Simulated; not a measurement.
Runs of the program on HgS. The structure is cubic, space group F-43m (No. 216). The conventional cell has a = 5.852 Å, b = 5.852 Å, c = 5.852 Å, α = 90.00°, β = 90.00°, γ = 90.00°. Around Hg (site symmetry -43m) lie 4 S at 2.53 Å. S (site symmetry -43m) is surrounded by 4 Hg at 2.53 Å. Measurements of this composition are mostly on another form, of space group No. 152.

```csv
task,level,potentials or basis,spin,cell,cutoff (eV),points for each segment of the path,q mesh,gap on the mesh (eV),pressure (GPa),V0 of scaled cells (Å³/atom),relaxed volume (Å³/atom),B0 (GPa)
band structure,PBE,built-in PAW,off,as given,420,14,-,none,4.3,-,-,-
equation of state,SVWN5,built-in PAW,off,as given,420,-,-,-,-,24.53,-,67
relaxation of cell and atoms,revPBE+D4,built-in PAW,off,relaxed,420,-,-,none,0.0,-,25.78,-
relaxation of cell and atoms,rPW86-PBE,built-in PAW,off,relaxed,420,-,-,-,0.0,-,28.37,-
band structure,r2SCAN,built-in PAW,off,as given,500,14,-,none,(c),-,-,-
band structure,r2SCAN,built-in PAW,"SOC, no magnetisation",as given,500,14,-,(a),1.8,-,-,-
phonons,PBE,built-in PAW,off,as given,420,8,2 × 2 × 2,none,-,-,-,-
relaxation of cell and atoms,RPBE+D3(BJ),built-in PAW,off,relaxed,420,-,-,-,0.0,-,23.89,-
equation of state,PBEsol+D4,built-in PAW,off,as given,420,-,-,-,-,(b),-,64
band structure,PBE,NC with PseudoDojo standard (PBE files),off,as given,898,14,-,none,4.3,-,-,-
single point,PBE,built-in PAW,off,as given,600,-,-,none,4.2,-,-,-
```

Alike in all rows: k mesh 8 × 8 × 8; smearing fermi-dirac 0.05 eV.

**Question.** Fill in the values left out.

**Answer.** (a) 0.12; (b) 24.88; (c) 2.5.

Caveats: the PAW data sets come from PBE, with cores solved anew for the run's functional, which leaves a small shift of forces and pressure (some runs); spin-orbit coupling is left out, which moves the levels of the heavy elements (some runs); the plane-wave basis is chosen anew once the cell has moved, so the energies of steps on either side of that aren't comparable (some runs); pairwise dispersion overbinds metals, which lowers pressure and volume (some runs); the volume moved by +13 % from the deposited cell, more than functionals usually miss (some runs); the k mesh misses the band edges, so the gap on the mesh is wider than the one along the path (some runs).

A k mesh can miss the band edges, and rows without SOC leave out spin-orbit coupling on Hg.

A gap of «none» marks a metal or a gap under the smearing width.

Timing: 11 timed runs behind this took 2.2 to 40 s of wall time each (median 9.9 s), on 2 threads of Arm Neoverse V1. Among them: PBE single point, 2.2 s; RPBE+D3(BJ) cell relaxation, 4.5 s; PBE band structure (2 runs), 5.8 to 11 s each; SVWN5 equation of state, 9.9 s; PBEsol+D4 equation of state, 11 s; r2SCAN band structure with spin-orbit coupling, 40 s. Launch command of the longest: `dft run input.yaml --threads 2 --pin off --max-ram 5120MiB --backend cpu --events-out ev --progress --plain --runs-dir out`. The times give a sense of scale, and aren't a controlled comparison. The hosts were shared with other jobs. The program was a development build.
